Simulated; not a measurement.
## ¹⁷O NMR of the central transition in Na3VH6O7

Cell: a Materials Project structure (computed, not necessarily an observed phase) whose atoms were relaxed with PBE, the cell held.

Space group R3:H (No. 146); a = 8.5624, c = 7.8195 Å, γ = 120.00°.

| site | Wyckoff | site symmetry | x | y | z |
| --- | --- | --- | --- | --- | --- |
| Na | 9b | 1 | 0.2123 | 0.9829 | 0.4068 |
| V | 3a | 3. | 0.0000 | 0.0000 | 0.9977 |
| H5 | 9b | 1 | 0.1669 | 0.2031 | 0.7161 |
| H8 | 9b | 1 | 0.3220 | 0.3405 | 0.5966 |
| O11 | 3a | 3. | 0.0000 | 0.0000 | 0.2160 |
| O12 | 9b | 1 | 0.4225 | 0.8833 | 0.5816 |
| O15 | 9b | 1 | 0.2301 | 0.2094 | 0.6059 |

One atom of each set is listed; the run and its k-mesh use a cell of 17 atoms with edges of 5.59, 5.59, 5.59 Å.

Computed with an electronic-structure code: DFT, PBE, plane waves and PAW, scalar-relativistic, 420 eV cutoff, Γ-centred 5×5×5 k-points, Fermi–Dirac smearing 0.02 eV.

¹⁷O has I = 5/2 and Q = -25.58 mb (Pyykkö 2018); at 14.1 T its Larmor frequency is ν₀ = 81.4 MHz. Only the quadrupole interaction is simulated: positions count from each site's isotropic chemical shift, and shift anisotropy, dipolar and J coupling are left out, though they dominate static lines narrower than about 10 kHz.

(1) Give C_Q, η, the quadrupolar product P_Q = |C_Q|(1 + η²/3)^½, the second-order isotropic shift and the breadth of the pattern (static powder) for each O site.

Results:

(1) 

| site | first shell | C_Q (MHz) | η | P_Q (MHz) | δ_QIS (ppm) | breadth (kHz) |
| --- | --- | --- | --- | --- | --- | --- |
| O11 | 1 V at 1.71 Å; also 3 Na at 2.41 Å | -0.873 | 0.00 | 0.873 | -0.690 | 0.293 |
| O12 | 1 V at 1.74 Å; also 2 H at 1.72–1.77 Å, 2 Na at 2.33–2.72 Å | -0.831 | 0.99 | 0.957 | -0.829 | 0.506 |
| O15 | 2 H at 1.00 Å, angle 103°; also 3 Na at 2.43–2.48 Å | 7.45 | 0.81 | 8.22 | -61.2 | 37.0 |

δ_QIS = −(ν_Q²/30ν₀²)[I(I+1) − 3/4](1 + η²/3) × 10⁶ ppm with ν_Q = 3|C_Q|/[2I(2I−1)]; it falls as 1/B₀² in ppm, and the breadth as 1/B₀ in kHz.

An axis of threefold or higher order runs through O11, so V_zz lies along it and η is zero.

The relaxation (6 steps) took 2.7 min of wall time (2.6 min of CPU time) and 0.64 GiB at its peak, on 1 thread of Intel Xeon Platinum 8259CL CPU @ 2.50GHz (Skylake/Cascade Lake) (x86_64; 32 cores open to the job, memory cap 2.5 GiB, no GPU), a shared host with a load of 0.7 a core.
